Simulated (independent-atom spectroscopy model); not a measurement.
## HfSb₂: neutron scattering length density

Material: HfSb₂, density 9.637 g/cm³ (from a DFT-relaxed cell). Computed from tabulated neutron scattering lengths and cross sections; absorption goes as the wavelength, and magnetic scattering is left out. The compound holds a resonant absorber, so the scattering length and the 1/v rule are uncertain.

Wavelength 10 Å.

- Scattering length density: 2.60 × 10⁻⁶ Å⁻²
- Absorption coefficient: 8.71 cm⁻¹
- Incoherent coefficient: 0.0358 cm⁻¹
- N × coherent cross section (no crystal structure): 0.212 cm⁻¹
- 1/e length, absorption and incoherent: 1.14 mm
- X-ray scattering length density at Cu Kα (rₑNΣf₁, Henke): 65.0 × 10⁻⁶ Å⁻²
